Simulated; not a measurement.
# MoSi2

**What was measured.** “Giant magnetoresistance, Fermi surface topology, Shoenberg effect and vanishing quantum oscillations in type-II Dirac semimetal candidates MoSi2 and WSi2”, 2022, arxiv:2202.05362 reports, for a powder of MoSi2: lattice constant a 3.20519 Å; lattice constant c 7.84461 Å.

Level of theory: DFT, PBE, scalar-relativistic, no spin polarisation; plane waves to 420 eV with PAW datasets, 14×14×14 k-mesh, Gaussian smearing of 0.05 eV; PAW files: the program's generated set soft_2.

```cif
data_structure
_symmetry_space_group_name_H-M 'P 1'
_symmetry_Int_Tables_number 1
_cell_length_a 4.5466
_cell_length_b 4.5466
_cell_length_c 4.5466
_cell_angle_alpha 138.562
_cell_angle_beta 138.562
_cell_angle_gamma 60.044
_cell_volume 40.74
loop_
_atom_site_label
_atom_site_type_symbol
_atom_site_fract_x
_atom_site_fract_y
_atom_site_fract_z
_atom_site_occupancy
Si1 Si 0.33511 0.33511 0.00000 1
Si2 Si 0.66489 0.66489 0.00000 1
Mo1 Mo 0.00000 0.00000 0.00000 1
```

The chain of runs began from a cell as deposited in COD, expanded in volume.

The geometry was relaxed with PBE and stays fixed; the gap of the first row includes a band path, the others are on their meshes. A negative pressure means that the level wants a smaller cell.

```json
{"level": "PBE", "k-mesh": "14×14×14", "gap (eV)": "metal", "P (GPa)": "0.0", "rough cost (core-min)": "–"}
```

Problem. And under PBEsol (14×14×14): gap, pressure?

Solution. Gap zero (metallic), pressure -4.9 GPa; cost of the order of 8 core-seconds.

Problem. And under PBE with spin–orbit coupling (14×14×14): gap, pressure?

Solution. Gap zero (metallic), pressure 0.0 GPa; cost roughly 60 core-seconds.

Problem. And under r²SCAN (14×14×14, 500 eV): gap, pressure?

Solution. Gap zero (metallic), pressure -3.6 GPa; cost of the order of 25 core-seconds.

Problem. What do the gap and the pressure become under LDA (14×14×14)?

Solution. Gap zero (metallic), pressure -8.2 GPa; cost roughly 8 core-seconds.

**Reading the ladder.**

To first order a pressure P at this geometry moves the equilibrium volume by ΔV/V ≈ P/B0, with B0 = 204 GPa from PBE's equation of state: r²SCAN −3.61/203.7 = −1.8 %, about 13.3 Å³/atom; PBEsol −4.91/203.7 = −2.4 %, about 13.3 Å³/atom; LDA −8.19/203.7 = −4.0 %, about 13.0 Å³/atom (from 13.58). These are estimates, not relaxations.

The pressures rise from LDA over PBEsol to PBE. The gradient terms favour an uneven density and so weaken the binding; PBEsol's are smaller than PBE's, and LDA has none.

**Against experiment.** Against the measured lattice constant a of MoSi2, 3.20519 Å (powder; “Giant magnetoresistance, Fermi surface topology, Shoenberg effect and vanishing quantum oscillations in type-II Dirac semimetal candidates MoSi2 and WSi2”, 2022, arxiv:2202.05362), the calculated 3.217 Å is off by +0.4 %. A measured lattice constant c of MoSi2 is 7.84461 Å (powder; “Giant magnetoresistance, Fermi surface topology, Shoenberg effect and vanishing quantum oscillations in type-II Dirac semimetal candidates MoSi2 and WSi2”, 2022, arxiv:2202.05362); the calculated 7.873 Å misses it by +0.4 %. The calculation is for a static lattice, without zero-point motion or thermal expansion.

Pressures are a third of the stress tensor's trace; costs are rough, on shared cores (Arm Neoverse V2).

MoSi2 remains metallic at every level, as expected for a compound whose Mo 4d and Si 3p states hybridise strongly but leave bands crossing the Fermi level. This covalent d–p network, reinforced by Si–Si bonding, also accounts for the large bulk modulus, so that even a residual pressure of several GPa corresponds to a modest volume change.

PBE overestimates both axes by the same +0.4 %, which points to slight underbinding overall rather than a wrong balance between in-plane and axial bonding. The estimated contractions suggest that the measured volume lies between those of PBE and r²SCAN, with LDA clearly overbinding.

Spin–orbit coupling leaves the pressure at 0.0 GPa. This is plausible for a 4d metal, where the coupling mainly splits and reorders states locally in the bands, with largely compensating effects on the bonding energy. Such splittings can still matter near band crossings, and a zero gap alone neither separates a compensated semimetal from an ordinary metal nor establishes a type-II Dirac point.
